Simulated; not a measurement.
# Relaxing CrO3

Method: DFT PBE, scalar-relativistic, plane waves, PAW. Cutoff 420 eV, Γ-centred k mesh, Gaussian smearing, no spin polarisation in the final step.

A relaxed cell is given with its space group left out.

```
Cr O
1.0
     5.77314    0.00000    0.00000
     0.00000    4.85215    2.62849
     0.00000   -4.85215    2.62849
Cr O
2 6
Direct
  0.75000 0.90423 0.07832
  0.25000 0.07832 0.90423
  0.25000 0.34261 0.86735
  0.75000 0.86735 0.34261
  0.75000 0.59638 0.78784
  0.25000 0.78784 0.59638
  0.00000 0.09564 0.09564
  0.50000 0.09564 0.09564
```

Energies over the elements count from the elements' standard structures at the same level (O₂ as a molecule), with no empirical corrections.

Q: What space group does it have?

A: Ama2 (No. 40). Conventional cell: a = 5.773 Å, b = 9.704 Å, c = 5.257 Å. Around Cr lie 2 O at 1.57–1.58 Å and 2 O at 1.76 Å; O on Wyckoff site b (2 atoms of the primitive cell) has 1 Cr at 1.58 Å; around O on Wyckoff site b (2 atoms of the primitive cell) lie 1 Cr at 1.57 Å; O on Wyckoff site a (2 atoms of the primitive cell) has 2 Cr at 1.76 Å.

Q: What is its formation energy per atom?

A: -1.653 eV/atom.

Q: Is it a metal?

A: No, the gap on the 6×6×6 mesh is 2.30 eV.

The final run used a 6×6×6 mesh on its 8-atom cell and 0.02 eV smearing. Weakly bound directions are ill-defined at this level, which has no dispersion term.

Cost: 3 runs of about 5.2 core-minutes in all, on Intel Xeon 6975P-C (Granite Rapids) (shared hosts).